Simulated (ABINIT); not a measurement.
A calculation with ABINIT 10.8.3 (patched build) of Mg5Se (ASE script, structure from a POSCAR):

File run.py:

```python
import json, os
import numpy as np
from ase.units import GPa
from ase.calculators.abinit import Abinit, AbinitProfile
from ase.io import read

atoms = read('POSCAR')

profile = AbinitProfile(command='mpirun --bind-to none -np 4 abinit', pp_paths=[os.path.abspath('pseudos')])
params = dict(
    pps='pawxml', xc='PBE',
    chksymtnons=0,
    tolsym=1e-06,
    ecut=517.0163,
    pawecutdg=1034.0327,
    pawxcdev=0,
    kptopt=1,
    ngkpt=[8, 8, 4],
    nshiftk=1,
    shiftk=[0.0, 0.0, 0.0],
    ixc=11,
    nband=34,
    occopt=3,
    tsmear=0.05,
    nstep=100,
    tolvrs=1e-09,
    prtwf=0,
    prtden=0,
)

atoms.calc = Abinit(profile=profile, directory='run', **params)
energy = atoms.get_potential_energy()
forces = atoms.get_forces()
stress = atoms.get_stress()
print(f'energy {energy:.6f} eV')
print('forces (eV/A)')
print(np.round(forces, 5))
print('stress (GPa, Voigt, tension positive)', np.round(stress / GPa, 4))
json.dump(dict(energy=energy, forces=forces.tolist(), stress=stress.tolist(), cell=atoms.cell.tolist(), frac=atoms.get_scaled_positions(wrap=False).tolist()), open('results.json', 'w'))
```

POSCAR

```
Mg5Se
1.0
    5.4204680000     -1.7205120000      0.0000000000
    5.4204680000      1.7205120000      0.0000000000
   -2.3904870000      0.0000000000      7.5514290000
Se Mg
1 5
Direct
    0.5832330000      0.5832330000      0.7035260000
    0.2795880000      0.2795880000      0.6729880000
    0.9501300000      0.9501300000      0.4543990000
    0.6568750000      0.6568750000      0.2916700000
    0.3396450000      0.3396450000      0.1046700000
    0.0238620000      0.0238620000      0.9394140000
```

Potentials or basis: JTH PAW PBE v2.0.

Run with:

```sh
$ python run.py
```

The cell comes from a database or a generator and needn't be the stable form of this composition.

**Question.** Write the same calculation in another form: native input, structure from a POSCAR.

**Answer.** As run:

File run.abi:

```
# Pseudopotentials
pp_dirpath "./"
pseudos "Se.GGA_PBE-JTH.xml, Mg.GGA_PBE-JTH.xml"

# Structure
structure "poscar:POSCAR"
natom 6
chkprim 0
chksymtnons 0
tolsym 1.0e-6

# Plane-wave basis
ecut 19.0
pawecutdg 38.0
pawxcdev 0

# k points
kptopt 1
ngkpt 8 8 4
nshiftk 1
shiftk 0.0 0.0 0.0

# Exchange and correlation
ixc 11

# Bands and occupations
nband 34
occopt 3
tsmear 0.05 eV

# SCF cycle
nstep 100
tolvrs 1.0e-9

# Output
iomode 3
prtwf 0
prtden 0
prteig 0
prtebands 0
```

File POSCAR:

```
Mg5Se
1.0
    5.4204680000     -1.7205120000      0.0000000000
    5.4204680000      1.7205120000      0.0000000000
   -2.3904870000      0.0000000000      7.5514290000
Se Mg
1 5
Direct
    0.5832330000      0.5832330000      0.7035260000  Se
    0.2795880000      0.2795880000      0.6729880000  Mg
    0.9501300000      0.9501300000      0.4543990000  Mg
    0.6568750000      0.6568750000      0.2916700000  Mg
    0.3396450000      0.3396450000      0.1046700000  Mg
    0.0238620000      0.0238620000      0.9394140000  Mg
```

Potentials or basis: JTH PAW PBE v2.0.

The run is started by

```console
$ mpirun --bind-to none -np 4 abinit run.abi > log 2>&1
```

Both were run:

|  | ASE script, structure from a POSCAR | native input, structure from a POSCAR |
| --- | --- | --- |
| Pressure | -0.3 GPa | -0.3 GPa |
| Largest force | 0.055 eV/Å | 0.055 eV/Å |
| Band gap on the k mesh | none (metal or under the smearing width) | none (metal or under the smearing width) |
| Valence electrons inside the program's atomic spheres | Se 4.01; Mg 8.19, 8.21, 8.20 | Se 4.01; Mg 8.19, 8.21, 8.20 |

Keys that steer only the numerical path or the files written may differ.

Of two timed runs behind this (PBE single point; inputs of 6 atoms), the shorter took 2.1 min of wall time and the longer 2.2 min, on 4 MPI ranks of Arm Neoverse V2. The hosts were shared with other jobs, which can slow a run.
